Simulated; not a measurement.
Relaxed bulk WO3:

```cif
data_structure
_symmetry_space_group_name_H-M 'P 1'
_symmetry_Int_Tables_number 1
_cell_length_a 5.3430
_cell_length_b 5.3430
_cell_length_c 4.0146
_cell_angle_alpha 90.000
_cell_angle_beta 90.000
_cell_angle_gamma 90.000
_cell_volume 114.61
loop_
_atom_site_label
_atom_site_type_symbol
_atom_site_fract_x
_atom_site_fract_y
_atom_site_fract_z
_atom_site_occupancy
W1 W 0.50000 0.00000 0.93136 1
W2 W 0.00000 0.50000 0.06864 1
O1 O 0.25000 0.75000 0.00000 1
O2 O 0.75000 0.75000 0.00000 1
O3 O 0.75000 0.25000 0.00000 1
O4 O 0.25000 0.25000 0.00000 1
O5 O 0.50000 0.00000 0.49502 1
O6 O 0.00000 0.50000 0.50498 1
```

Miller indices refer to the conventional cell of P4/nmm (No. 129), a = 5.343 Å, b = 5.343 Å, c = 4.015 Å, α = 90.00°, β = 90.00°, γ = 90.00°. The bulk's gap is 0.62 eV.

The (001) slab of 12 planes, 10.3 Å thick with 15 Å of vacuum as cut; outer planes W (top) and O (bottom).

Level of theory: DFT PBE, scalar-relativistic, plane waves, PAW. Plane waves to 420 eV, a k mesh through Γ of 5×5×1 on the computed 24-atom cell and Gaussian smearing (0.05 eV); no spin polarisation. The cell repeats along c with a dipole correction in the vacuum.

The slab's middle planes relax by over 3 % too, so it holds no bulk-like region. On relaxing, some neighbouring planes pass each other, so their spacing turns negative.

Results for the relaxed slab:

```yaml
Surface_energy_mean_of_both_faces: 0.60 J/m²
Gap_of_the_slab_on_the_mesh: 11 meV
Dipole_of_the_slab_along_+c_per_cell: 0.65 e·Å
```

Relaxation lowers the energy by 2.221 J/m² a face; the largest move is 0.919 Å.

```csv
plane (bottom to top),atoms,"spacing to next, bulk (Å)",relaxed (Å),change (%)
1,O2,1.732,1.691,-2.3
2,W,0.276,0.387,+40.4
3,O4,0.276,-0.387,-240.4
4,W,1.732,2.698,+55.8
5,O2,1.732,1.706,-1.5
6,W,0.276,0.366,+32.7
7,O4,0.276,-0.366,-232.7
8,W,1.732,2.644,+52.7
9,O2,1.732,1.704,-1.6
10,W,0.276,0.424,+53.7
11,O4,0.276,-0.424,-253.7
12,W,,,
```

Spin-orbit coupling is left out, which matters for the bands of heavy elements. The gap is read on a mesh, which can miss the band edges, so it can be too wide. Spin polarisation was left out, and a magnetic state may lie lower. Gaps are read on the k points sampled, so a band crossing between them can be missed.

The reference crystal is a form of WO3, which isn't its usual structure.

Wall times, where recorded: PBE cell relaxation (8 atoms), 25 s on 4 threads; PBE single point (2 runs, 8 to 24 atoms), 7.1 s to 2.8 min each on 2 to 4 threads; PBE relaxation (24 atoms), 14 min on 2 threads. They ran on Arm Neoverse V1 or Intel Xeon Platinum 8488C (Sapphire Rapids). Launch command of the longest: `dft run input.yaml --threads 2 --pin off --max-ram 5120MiB --backend cpu --events-out ev --progress --plain --runs-dir out`. Each time covers all that its run computed. The hosts were shared with other jobs. The program was a development build.
